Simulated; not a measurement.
(001) slab cut from the bulk of P, 15 Å of vacuum:

```yaml
crystal:
  lattice:
    - [3.31043, 0.00000, 0.00000]
    - [-1.65522, 5.64272, 0.00000]
    - [0.00000, 0.00000, 27.88683]
  atoms:
    - { symbol: P, position: [0.90593, 0.81186, 0.26894] }
    - { symbol: P, position: [0.40593, 0.81186, 0.32246] }
    - { symbol: P, position: [0.59407, 0.18814, 0.35066] }
    - { symbol: P, position: [0.09407, 0.18814, 0.40418] }
    - { symbol: P, position: [0.90593, 0.81186, 0.43238] }
    - { symbol: P, position: [0.40593, 0.81186, 0.48590] }
    - { symbol: P, position: [0.59407, 0.18814, 0.51410] }
    - { symbol: P, position: [0.09407, 0.18814, 0.56762] }
    - { symbol: P, position: [0.90593, 0.81186, 0.59582] }
    - { symbol: P, position: [0.40593, 0.81186, 0.64934] }
    - { symbol: P, position: [0.59407, 0.18814, 0.67754] }
    - { symbol: P, position: [0.09407, 0.18814, 0.73106] }
```

Level of theory: DFT PBE, scalar-relativistic, plane waves, PAW. Plane waves to 420 eV, a k mesh through Γ of 11×6×1 on the computed 12-atom cell and Gaussian smearing (0.05 eV); no spin polarisation. The cell repeats along c with a dipole correction in the vacuum.

This base run converges in 11 iterations with a largest force of 1.339 eV/Å and a work function of 5.30 eV on the top face.

One setting at a time is then changed, some of them on purpose to poor values; changes count from the base run, energies are extrapolated to zero smearing, γ keeps the base's bulk energy, atoms stay where they are, a change of functional drops any dispersion correction, and risky runs are capped at 50 to 100 iterations.

(1) What happens with k mesh 5×3×1?

(2) What happens with no dipole correction, vacuum of 8 Å?

(3) What happens with vacuum of 5 Å?

(4) What happens with vacuum of 7 Å?

(5) What happens with functional PBEsol?

In some of the runs (vacuum 5, vacuum 7, cutoff 120) charge leaks into the vacuum, so their work functions can be off.

Results:

(1) It converges in 11 iterations; ΔE (meV/atom) +4.7, Δγ (J/m²) +0.024, Δφ top (eV) -0.02, largest force (eV/Å) 1.433, largest change of a force (eV/Å) 0.095.

(2) It converges in 11 iterations; ΔE (meV/atom) 0.0, Δγ (J/m²) 0.000, largest force (eV/Å) 1.339, largest change of a force (eV/Å) 0.000.

(3) It converges in 11 iterations; ΔE (meV/atom) -0.1, Δγ (J/m²) -0.001, Δφ top (eV) -0.49, largest force (eV/Å) 1.339, largest change of a force (eV/Å) 0.017.

(4) It converges in 11 iterations; ΔE (meV/atom) 0.0, Δγ (J/m²) 0.000, Δφ top (eV) -0.03, largest force (eV/Å) 1.339, largest change of a force (eV/Å) 0.001.

(5) It converges in 11 iterations; Δφ top (eV) +0.01, largest force (eV/Å) 1.498, largest change of a force (eV/Å) 0.184.

Cost: 10 runs of about 12 core-minutes in all, on Intel Xeon Platinum 8259CL (Skylake/Cascade Lake) (shared hosts).